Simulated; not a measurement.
# How far is PAW off for VIr?

```xyz
2
Lattice="2.7697 0.0000 0.0000 0.0000 2.7697 0.0000 0.0000 0.0000 3.6628" Properties=species:S:1:pos:R:3 pbc="T T T"
V     1.3849    1.3849    1.8314
Ir    0.0000    0.0000    0.0000
```

Atom numbers follow the list: V1, Ir2.

The conventional cell has a = 2.770 Å, b = 2.770 Å, c = 3.663 Å, α = 90.00°, β = 90.00°, γ = 90.00°. V (atom 1) has 8 Ir at 2.68 Å and 4 V at 2.77 Å as nearest neighbours. Ir (atom 2) has 8 V at 2.68 Å and 4 Ir at 2.77 Å as nearest neighbours.

The cell is the one relaxed in the Materials Project (mp-1281), not relaxed further here; entries there can be hypothetical. The listed cell was then made from it by scaling, straining or moving an atom.

Spin–orbit coupling is left out, though it moves levels of the heavy atoms by tenths of an eV or more.

Levels of theory: DFT, r2SCAN, PAW with the program's default frozen-core files, scalar-relativistic; DFT, r2SCAN, all-electron LAPW, scalar-relativistic.

For PAW: a Γ-centred 13×13×10 k mesh, Fermi–Dirac smearing of 0.05 eV, cutoff 500 eV, no spin polarisation; the PAW files were made with PBE, and the program remakes their frozen cores for this functional. LAPW targets a basis error of 0.5 meV/atom. The runs share mesh, smearing and spin set-up. Plane-wave (PAW) pressures include the program's estimate of the Pulay term.

Stress and pressure are positive in compression.

The change that made this cell: volume scaled by 1.025.

PAW results:

```
       quantity    PAW
 pressure (GPa)  -8.00
stress xx (GPa)  -8.22
stress zz (GPa)  -7.56
```

Q: What does full-potential LAPW give for the same quantities?

A: 
```
       quantity   LAPW
 pressure (GPa)  -7.96
stress xx (GPa)  -8.16
stress zz (GPa)  -7.54
```

Cost: of two timed runs behind this (inputs of 2 atoms), the shorter took 19 s of wall time and the longer 69 s, on one thread of Arm Neoverse V1. Launch command: `dft run input.yaml --threads 1 --pin off --max-ram 2048MiB --backend cpu --events-out ev --progress --plain --runs-dir out`. The hosts were shared, and the program was a development build.
